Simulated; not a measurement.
# CaHBr (P4/nmm): band structure with r2SCAN

Aim: the band structure of CaHBr with r2SCAN.

Program: an electronic-structure code. These are calculated values, not measurements. Logs are shortened: lines on timing, memory, paths and dates and some standing lists are left out, and cuts for length are marked.

**1. The crystal as given**

The structure is tetragonal, space group P4/nmm (No. 129). Conventional cell: a = 3.858 Å, b = 3.858 Å, c = 7.911 Å, α = 90.00°, β = 90.00°, γ = 90.00°. Around Br (site symmetry 4mm) lie 4 Ca at 3.11 Å and 4 H at 3.25 Å. Around Ca (site symmetry 4mm) lie 4 H at 2.22 Å. H (site symmetry -4m2) has 4 Ca at 2.22 Å as nearest neighbours.

**2. Band structure, r2SCAN**

File input.yaml:

```yaml
crystal:
  lattice:
    - [3.858, 0.0, 0.0]
    - [0.0, 3.858, 0.0]
    - [0.0, 0.0, 7.911]
  atoms:
    - { symbol: Br, position: [0.5, 0.0, 0.33] }
    - { symbol: Br, position: [0.0, 0.5, 0.67] }
    - { symbol: Ca, position: [0.5, 0.0, 0.86] }
    - { symbol: Ca, position: [0.0, 0.5, 0.14] }
    - { symbol: H, position: [0.5, 0.5, 0.0] }
    - { symbol: H, position: [0.0, 0.0, 0.0] }
hamiltonian:
  xc: r2scan
  pseudopotentials: { kind: paw }
kpoints:
  mp_grid: { grid: [7, 7, 4] }
  band_path:
    path:
      - [[0.0, 0.0, 0.0], [0.0, 0.5, 0.0], [0.5, 0.5, 0.0], [0.0, 0.0, 0.0], [0.0, 0.0, 0.5], [0.0, 0.5, 0.5], [0.5, 0.5, 0.5], [0.0, 0.0, 0.5]]
      - [[0.0, 0.5, 0.0], [0.0, 0.5, 0.5]]
      - [[0.5, 0.5, 0.0], [0.5, 0.5, 0.5]]
    npoints: 14
scf:
  occupations: { method: fermi_dirac, width: 0.05 }
  n_extra_bands: 15
output:
  forces: true
  stress: true
  eigenvalues: true
  fatbands: true
```

Potentials or basis: built-in PAW.

Command:

```console
$ dft run input.yaml --threads 2 --pin off --max-ram 5632MiB --backend cpu --events-out ev --progress --plain --runs-dir out
```

Standard output:

```text
Warning: RAYON_NUM_THREADS=2 ignored (pool sized by the plan → 2); use --threads N
scf.n_extra_bands = 15 over 18 filled bands (N_el = 36.0): the run solves 33 bands
Engine: dft, x86_64-unknown-linux-gnu
Pseudopotentials: kind: paw
Pseudopotential: Br, paw, valence charge 7, recommended cutoff 500 eV (meta_gga), Br.paw
Pseudopotential: Ca, paw, valence charge 10, recommended cutoff 500 eV (meta_gga), Ca.paw
Pseudopotential: H, paw, valence charge 1, recommended cutoff 500 eV (meta_gga), H.paw
Functional definition: r2SCAN
  parameter k0 = 0.174
  parameter k1 = 0.065
  parameter a1 = 4.9479
  exchange = r2scan_x(k0 = k0, k1 = k1, a1 = a1)
  correlation = r2scan_c
Crystal: 6 atoms, lattice volume = 117.749 Å³
Basis set: ecut = 500 eV, 2969 PW (Γ), exchange–correlation on 120×120×240 points (64 copies of the dense FFT grid, shifted against one another)
Bands: 33, of which v1, the nominal top of the filled ones, is band 18 counted from 1 (17 counted from 0)
Symmetry: 16 space group operations
Space group: P4/nmm (ITA 129), of the structure as read, at distance tolerance 4.9e-5 Å
k-points: 30 of 196
Non-local potential: Br, projectors of the file, l = 0: 2, l = 1: 2, l = 2: 2
Non-local potential: Ca, projectors of the file, l = 0: 3, l = 1: 2, l = 2: 2
Non-local potential: H, projectors of the file, l = 0: 2, l = 1: 1
PAW form: soft (Blöchl's): semilocal exchange-correlation on the pseudo side does not see the compensation charge
PAW frozen core: Br, regenerated for the run's functional (the file was generated under x = pbe(κ = 0.804, μ = 0.2195149727645171), c = pbe(β = 0.06672455060314922))
PAW frozen core: Ca, regenerated for the run's functional (the file was generated under x = pbe(κ = 0.804, μ = 0.2195149727645171), c = pbe(β = 0.06672455060314922))
PAW one-centre angular grid: Br, 302 points (default); XC on 160 Gauss nodes
PAW one-centre angular grid: Ca, 302 points (default); XC on 160 Gauss nodes
PAW one-centre angular grid: H, 302 points (default); XC on 160 Gauss nodes
Initial density: superposition of atomic densities (neutral atoms: chi_scale 0, normalization atom), corrected by the library's trained network
Initial wavefunctions: pseudopotential atomic-orbital guess
Functional: x = r2scan, c = r2scan; τ floored in thin density (d = 2e-4 eV/Å³)
SCF iter   1: F=—  HF=-9269.822624 eV  |F-HF|=—  |Δ(HF+E_count)|=         —  Δρ=5.13e-3  dr2=5.21e-2  dr2_τ=1.62e-2  ethr=1.77e-3  ⟨swp⟩=7.5  Hψ=5719  notcnv=0  defer=66
preconditioner: auto → none  [insulator: Δε(μ)=4.450 eV  Ē_g=11.870 eV  σ=0.050 eV  W_gap=1.00  n_scr=16 (ndim 8)  ℏωp=15.3 eV  f_vac=0.002  D(μ)=0.00/eV (n_scr^D=0)  ε∞_Penn≈2.7]
SCF iter   2: F=—  HF=-9269.918251 eV  |F-HF|=—  |Δ(HF+E_count)|=   9.56e-2  Δρ=2.32e-3  dr2=1.27e-2  dr2_τ=9.20e-4  ethr=1.45e-4  ⟨swp⟩=2.2  Hψ=1868  notcnv=0  defer=298
SCF iter   3: F=—  HF=-9269.916242 eV  |F-HF|=—  |Δ(HF+E_count)|=   2.01e-3  Δρ=1.09e-3  dr2=1.39e-3  dr2_τ=6.37e-5  ethr=3.54e-5  ⟨swp⟩=2.0  Hψ=1041  notcnv=0  defer=298
SCF iter   4: F=—  HF=-9269.916393 eV  |F-HF|=—  |Δ(HF+E_count)|=   1.52e-4  Δρ=4.46e-4  dr2=1.28e-4  dr2_τ=1.98e-5  ethr=3.86e-6  ⟨swp⟩=2.0  Hψ=917  notcnv=0  defer=298
SCF iter   5: F=—  HF=-9269.916481 eV  |F-HF|=—  |Δ(HF+E_count)|=   8.79e-5  Δρ=1.00e-4  dr2=4.68e-6  dr2_τ=9.13e-7  ethr=3.56e-7  ⟨swp⟩=2.6  Hψ=1133  notcnv=0  defer=298
SCF iter   6: F=—  HF=-9269.916490 eV  |F-HF|=—  |Δ(HF+E_count)|=   8.58e-6  Δρ=1.50e-5  dr2=1.05e-7  dr2_τ=1.97e-8  ethr=1.30e-8  ⟨swp⟩=2.2  Hψ=1325  notcnv=0  defer=298
SCF iter   7: F=-9269.916490 eV  HF=-9269.916490 eV  |F-HF|=1.25e-9  |Δ(HF+E_count)|=   1.56e-7  Δρ=1.76e-6  dr2=1.82e-9  dr2_τ=7.91e-10  ethr=2.78e-10  ⟨swp⟩=10.8  Hψ=5668  notcnv=0
SCF 1 converged in 7 iterations: F = -9269.916490 eV  dr2 = 1.82e-9
NSCF: frozen V_eff on 129 k-points
SCF converged after 7 iterations
Free energy (F): -9269.916490 eV
Harris-Foulkes:  -9269.916490 eV  (|F-HF|=1.25e-9)
Internal energy: -9269.916490 eV  (E = F + TS)
E sigma→0 (E₀):  -9269.916490 eV
Fermi energy:    6.159241 eV
--- Per-component energies (eV) ---
  E_band       = -350.371979
  E_kinetic    = 854.367181
  E_local      = -2074.421533  (includes V_loc(G=0)·N_el)
  E_nonlocal   = 268.792459
  E_hartree    = 678.077506
  E_xc         = -796.347769
  E_vxc        = -645.782499  (∫ρ·V_xc dr)
  E_paw        = -6268.981105  (= ΣΔE_a)
  E_vpaw       = -145.166169  (= ΣTr[D̂ρ^β])
  E_aug_tail   = -0.000959  (compensation charges beyond the density's cutoff)
  E_vtau       = 35.684035  (kinetic-family band-sum trace: ∫τ·v_τ [+ j·A + Jᵃ·Aᵃ] dr)
  E_ewald      = -1930.644551
  E_core_change = -0.757718  (= ΣΔE_core)
  E_smearing   = -0.000000  (= −TS)
  E_closure    = -0.000000  (closes the sum)
  Σ components = -9269.916490   (vs F -9269.916490, Δ=0.00e0)
--- Forces (eV/Å), atoms counted from 1 ---
  atom   1  Br     0.00000000     0.00000000    -0.58272353
  atom   2  Br     0.00000000     0.00000000     0.58272353
  atom   3  Ca     0.00000000     0.00000000    -1.24740856
  atom   4  Ca     0.00000000     0.00000000     1.24740856
  atom   5  H      0.00000000     0.00000000     0.00000000
  atom   6  H      0.00000000     0.00000000     0.00000000
  max |Σ_I F_I| component: 2.21e-16 eV/Å
--- Stress (GPa, compression-positive) ---
        0.715872       0.000000       0.000000
        0.000000       0.715872       0.000000
        0.000000       0.000000       0.792588
  P = ⅓ Tr σ = 0.7414 GPa (7.414 kbar)
--- Band table (eV; the first three rows and the last of 30) ---
  k-point 0: bands = ["-36.6688", "-36.6289", "-16.9392", "-16.7796", "-16.7796", "-16.7720", "-16.6805", "-16.6805", "-10.0524", "-9.7030", "-0.2798", "2.6019", "2.7599", "2.8459", "2.9827", "2.9827", "3.4025", "3.4025", "8.7005", "8.7939", "9.4562", "9.4562", "10.2804", "10.4617", "10.5611", "11.3466", "11.5720", "11.5832", "11.5832", "11.7233", "14.9435", "14.9435", "14.9631"]
  k-point 1: bands = ["-36.6688", "-36.6289", "-16.9387", "-16.7796", "-16.7796", "-16.7727", "-16.6805", "-16.6805", "-10.0372", "-9.7189", "-0.1888", "1.8748", "2.7607", "2.9714", "2.9714", "3.4160", "3.4160", "3.6053", "8.7422", "8.7518", "9.4532", "9.4532", "10.0325", "10.3760", "10.4649", "11.3416", "11.5817", "11.5817", "11.7748", "11.9463", "14.4045", "15.1092", "15.1092"]
  k-point 2: bands = ["-36.6688", "-36.6289", "-16.9381", "-16.7796", "-16.7796", "-16.7734", "-16.6805", "-16.6805", "-10.0204", "-9.7366", "-0.0761", "1.4929", "2.7615", "2.9607", "2.9607", "3.4288", "3.4288", "4.0098", "8.7122", "8.7322", "9.4501", "9.4501", "10.0456", "10.0528", "10.4681", "11.3365", "11.5797", "11.5797", "11.8589", "12.2313", "13.9373", "15.4033", "15.4033"]
  k-point 29: bands = ["-36.6375", "-36.6355", "-16.9247", "-16.9176", "-16.8242", "-16.8130", "-16.7365", "-16.7337", "-9.5443", "-9.5279", "1.3873", "1.4260", "1.6012", "1.8342", "2.4420", "2.4599", "2.5656", "2.6804", "8.8594", "9.0104", "10.2541", "10.3085", "10.9877", "11.2713", "11.2871", "11.7023", "11.7498", "12.0570", "12.0917", "12.3765", "13.2514", "13.4521", "14.1498"]
```

It took 63 s on 2 threads of AMD EPYC, shared host; peak memory 0.73 GiB.

Results:

| Item | Value |
| --- | --- |
| Free energy | -9269.9165 eV |
| Pressure | 0.7 GPa |
| Largest force | 1.247 eV/Å |
| Band gap on the k mesh | 4.36 eV, indirect (least direct gap 4.70 eV) |
| Band gap along the path | 4.26 eV, indirect (least direct gap 4.70 eV) |

Forces in eV/Å, atoms in the order of the input:
```
Br   0.000  0.000 -0.583
Br   0.000  0.000  0.583
Ca   0.000  0.000 -1.247
Ca   0.000  0.000  1.247
H    0.000  0.000  0.000
H    0.000  0.000  0.000
```

Levels at the corners of the path, in eV from the valence-band top:
| point | band 14 | band 15 | band 16 | band 17 | band 18 | band 19 | band 20 | band 21 | band 22 | band 23 |
| --- | --- | --- | --- | --- | --- | --- | --- | --- | --- | --- |
| Γ | -1.16 | -1.03 | -1.03 | -0.61 | -0.61 | 4.69 | 4.78 | 5.45 | 5.45 | 6.27 |
| X | -2.36 | -0.73 | -0.73 | -0.55 | -0.55 | 4.97 | 4.97 | 5.43 | 5.43 | 6.35 |
| M | -1.98 | -1.68 | -1.68 | -1.53 | -1.53 | 4.26 | 4.26 | 6.99 | 6.99 | 7.51 |
| Γ | -1.16 | -1.03 | -1.03 | -0.61 | -0.61 | 4.69 | 4.78 | 5.45 | 5.45 | 6.27 |
| Z | -1.05 | -1.05 | -0.58 | -0.58 | 0.00 | 4.70 | 4.72 | 5.44 | 5.44 | 6.04 |
| R | -1.62 | -1.16 | -1.16 | -0.74 | -0.74 | 5.40 | 5.40 | 5.53 | 5.53 | 6.48 |
| A | -2.21 | -1.57 | -1.57 | -1.49 | -1.49 | 4.91 | 4.91 | 6.28 | 6.28 | 7.23 |
| Z | -1.05 | -1.05 | -0.58 | -0.58 | 0.00 | 4.70 | 4.72 | 5.44 | 5.44 | 6.04 |
| X | -2.36 | -0.73 | -0.73 | -0.55 | -0.55 | 4.97 | 4.97 | 5.43 | 5.43 | 6.35 |
| R | -1.62 | -1.16 | -1.16 | -0.74 | -0.74 | 5.40 | 5.40 | 5.53 | 5.53 | 6.48 |
| M | -1.98 | -1.68 | -1.68 | -1.53 | -1.53 | 4.26 | 4.26 | 6.99 | 6.99 | 7.51 |
| A | -2.21 | -1.57 | -1.57 | -1.49 | -1.49 | 4.91 | 4.91 | 6.28 | 6.28 | 7.23 |

Caveat: the k mesh misses the band edges, so the gap on the mesh is wider than the one along the path; the PAW data sets come from PBE, with cores solved anew for the run's functional, which leaves a small shift of forces and pressure; forces of over 1 eV/Å show positions far from the minimum, so gaps and moduli don't describe the material at rest. r2SCAN opens gaps a little over a GGA but as a rule still falls short of measured ones.
